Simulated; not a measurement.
# BAsO4: strain energy, fitted

BAsO4, I-4, a = 4.439 Å, c = 6.742 Å. The structure is a COD entry; whether it is the stable form wasn't checked. The program: LDA, PAW, 420 eV, Γ-centred 6×6×4 mesh on 12 atoms, Gaussian smearing 0.02 eV; no spin polarisation. Series: shear of c along a, cell held, atoms relaxed; x is the strain in per cent (engineering shear). y is the free energy over the unstrained cell, V0 = 11.068 Å³/atom. Symmetry makes y even in x.

```tsv
x (%)	y (meV/atom)
0.0	0.00
1.0	0.17
2.0	0.70
3.0	1.55
4.0	?
```

**Question.** Fit y = c2 x² + c4 x⁴ to the other rows, turn c2 into a modulus, and predict the missing energy.

**Answer.** Least squares on the rows shown. y = 0.1762 x² − 0.0004326 x⁴. In eV per unit strain² c2 is 1.762; this is the shear stiffness (E = ½ C V0 γ²): 2 × 1.762 × 160.2 / (11.068) = 51 GPa. Energies this small carry numerical noise of a few hundredths of a meV. At x = 4.0 the fit asked for gives 2.71 meV/atom. The run gave 2.75 meV/atom, so the fit is 0.04 meV/atom too low, a small miss on the scale of the series. The form still works here, 33 % of the fitted range beyond its end.

Timing: 9 of the runs behind this (inputs of 12 atoms) took 22 s to 5.3 min of wall time each (median 4.3 min), on one thread of Arm Neoverse V1. Of these: LDA single point, 22 s; LDA relaxation (4 runs), 4.3 to 5.3 min each. This isn't a like-for-like benchmark. The hosts were shared with other jobs. The program was a development build.
